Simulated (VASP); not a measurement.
Wanted: the native input for a VASP 6.6.1 run.

- Task: single point
- Functional: PBE
- Potentials or basis: VASP PAW PBE potentials, release 64 (Ta_pv, C)
- Cutoff: 520 eV
- k mesh: 10 × 10 × 10
- Occupations: fermi-dirac, width 0.05 eV
- Spin: no spin polarisation
- Further INCAR settings: ALGO = Normal; EDIFF = 1e-07; NBANDS = 14

The structure of TaC lies in POSCAR:

```
TaC
1.0
    0.0000000000      2.2230000000      2.2230000000
    2.2230000000      0.0000000000      2.2230000000
    2.2230000000      2.2230000000      0.0000000000
Ta C
1 1
Direct
    0.0103840000     -0.0111350000     -0.0166860000
    0.4947630000      0.4954650000      0.5065530000
```

The cell isn't the ideal one: atoms moved at random, drawn with an rms of 0.05 Å.

One way to write it, as run:

INCAR

```
PREC = Accurate
ENCUT = 520
EDIFF = 1E-7
ISMEAR = -1
SIGMA = 0.05
LREAL = F
LASPH = T
NELM = 60
ALGO = Normal
ISIF = 2
LWAVE = F
LCHARG = F
GGA = PE
NBANDS = 14
```

KPOINTS

```
Automatic mesh
0
Gamma
  10 10 10
```

Potentials or basis: VASP PAW PBE potentials, release 64 (Ta_pv, C).

Command:

```sh
$ cat potpaw_PBE.64/Ta_pv/POTCAR potpaw_PBE.64/C/POTCAR > POTCAR
$ mpirun -np 1 vasp_std > vasp.out
```

It gave:

- Pressure: 8.1 GPa
- Largest force: 0.956 eV/Å
- Band gap on the k mesh: none (metal or under the smearing width)

Run time: 61 s on 1 thread of Intel(R) Xeon(R) Platinum 8488C (Sapphire Rapids), on a shared host, peak memory 0.27 GiB.
